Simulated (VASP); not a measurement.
Set up this calculation in VASP 6.6.1, as the native input.

```yaml
Task: single point
Functional: PBEsol
Potentials_or_basis: VASP PAW PBE potentials, release 64 (Mg, Te)
Cutoff: 520 eV
k_mesh: 6 × 6 × 6
Occupations: gaussian, width 0.01 eV
Spin: no spin polarisation
Dipole_correction: no
Further_INCAR_settings: ALGO = Fast; EDIFF = 1e-06; NBANDS = 11
```

The structure of MgTe lies in POSCAR:

```
MgTe
1.0
    4.2036020000      0.0000000000      0.0000000000
    2.1018010000      3.6404261194      0.0000000000
    2.1018010000      1.2134753731      3.4322266606
Mg Te
1 1
Direct
    0.0000000000      0.0000000000      0.0000000000
    0.5000000000      0.5000000000      0.5000000000
```

The cell comes from a database or a generator and needn't be the stable form of this composition.

The input as run:

INCAR

```
SYSTEM = MgTe
ALGO = Fast ; EDIFF = 1E-6
ENCUT = 520 ; GGA = PS
ISIF = 2 ; ISMEAR = 0
LASPH = .TRUE. ; LCHARG = .TRUE.
LELF = .TRUE. ; LREAL = .FALSE.
LVHAR = .TRUE. ; LWAVE = .FALSE.
NBANDS = 11 ; NELM = 100
PREC = Accurate ; SIGMA = 0.01
```

KPOINTS

```
k-points
0
G
  6 6 6
  0 0 0
```

Potentials or basis: VASP PAW PBE potentials, release 64 (Mg, Te).

Run with:

```sh
$ cat potpaw_PBE.64/Mg/POTCAR potpaw_PBE.64/Te/POTCAR > POTCAR
$ mpirun -np 1 vasp_std > vasp.out
```

Results of the run:

```yaml
Pressure: -0.9 GPa
Band_gap_on_the_k_mesh: 0.42 eV, indirect (least direct gap 2.12 eV)
```

Caveat: the PAW data sets were made with another functional, which shifts forces and pressure a little; spin-orbit coupling is left out, which moves the levels of the heavy elements.

Run time: 6.9 s on 1 thread of Intel(R) Xeon(R) 6975P-C (Granite Rapids), with other jobs on the host, peak memory 0.17 GiB.
